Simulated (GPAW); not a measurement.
Te:

```xyz
3
Lattice="4.4540 0.0000 0.0000 -2.2270 3.8573 0.0000 0.0000 0.0000 5.9240" Properties=species:S:1:pos:R:3 pbc="T T T"
Te    1.6279    2.8197    0.0000
Te    1.1981    0.0000    1.9747
Te   -0.5991    1.0376    3.9493
```

- Program: GPAW 26.7.0
- Task: relaxation of cell and atoms
- Functional: PBE
- Dispersion: D3
- Potentials or basis: GPAW PAW data sets (gpaw-data 1.2.1)
- Cutoff: 600 eV
- Basis: pw
- k mesh: 5 × 5 × 3
- Occupations: fermi-dirac, width 0.05 eV
- Spin: no spin polarisation

At the start: pressure -0.1 GPa; volume 33.93 Å³/atom.

Q: How do energy, volume and symmetry change on relaxing?

A: Over 10 steps the energy falls by 2.1 meV/atom and the volume is 33.27 Å³/atom (-1.9 %); space group P3_121 (No. 152, to 0.05 Å).

Step by step:
```
step  energy change (eV)  largest force (eV/Å)  pressure (GPa)  volume (Å³)
   1              0.0000                0.1038           -0.13       101.78
   2             -0.0005                0.0969           -0.15       101.74
   3             -0.0052                0.0113           -0.35       100.86
   4             -0.0055                0.0209           -0.32       100.60
   5             -0.0059                0.0225           -0.18       100.11
   6             -0.0061                0.0121           -0.05        99.86
   7             -0.0062                0.0012            0.01        99.80
   8             -0.0062                0.0021            0.02        99.81
   9             -0.0062                0.0072            0.02        99.83
  10             -0.0062                0.0090            0.02        99.82
```

Final structure:
```yaml
crystal:
  lattice:
    - [4.42202, 0.00000, 0.00000]
    - [-2.21101, 3.82958, 0.00000]
    - [-0.00001, 0.00000, 5.89467]
  atoms:
    - { symbol: Te, position: [0.72349, 0.72349, 0.00000] }
    - { symbol: Te, position: [0.27652, 0.00000, 0.33334] }
    - { symbol: Te, position: [0.00000, 0.27652, 0.66666] }
```

Caveat: the real-space grid changes only in steps as the cell moves.

Run time: the PBE+D3 cell relaxation behind this (3 atoms in its input) took 2 min on one thread of Intel Xeon 6975P-C (Granite Rapids). The host was shared with other jobs.
